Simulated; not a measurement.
Si2W, one structure, two calculations

Cell: a COD entry, its atoms then relaxed with PBE in this cell.

```
Si W
1.0
    -1.60690    1.60690    3.91495
     1.60690   -1.60690    3.91495
     1.60690    1.60690   -3.91495
Si W
2 1
Cartesian
  0.0000 0.0000 2.6182
  0.0000 0.0000 5.2117
  0.0000 0.0000 0.0000
```

Sites (sets of like atoms) are named by element and the number of their first atom in this list.

First run. All values are calculated (DFT, PBE, plane waves and PAW, scalar-relativistic, 420 eV cutoff, Γ-centred 20×20×20 k-points, Fermi–Dirac smearing 0.05 eV), not measured.

```tsv
site	atom	V_zz (10²¹ V/m²)	η
Si	1	-0.94	0.00
W	3	-16.71	0.00
```

Second run. The same atoms and settings, except that spin–orbit coupling is included (fully relativistic PAW files).

Problem. What does the second run give?

Solution. 

```json
{"site": "Si", "atom": "1", "V_zz": "-0.90", "η": "0.00", "change of V_zz": "+0.04"}
{"site": "W", "atom": "3", "V_zz": "-16.98", "η": "0.00", "change of V_zz": "-0.27"}
```

The largest change of V_zz is on W, from -16.71 to -16.98. In per cent, |V_zz| changes by +2 on W (all sites that start above 2).

With no gap above 0.1 eV, as in a metal, the gradients can converge slowly in k.

Of two timed runs behind this (inputs of 3 atoms), the shorter took 52 s of wall time and the longer 3.5 min, on one thread of Intel Xeon Platinum 8259CL (Skylake/Cascade Lake). Launch command: `dft run input.yaml --threads 1 --pin off --max-ram 3072MiB --backend cpu --events-out ev --progress --plain --runs-dir out`. The hosts were shared with other jobs. The program was a development build.
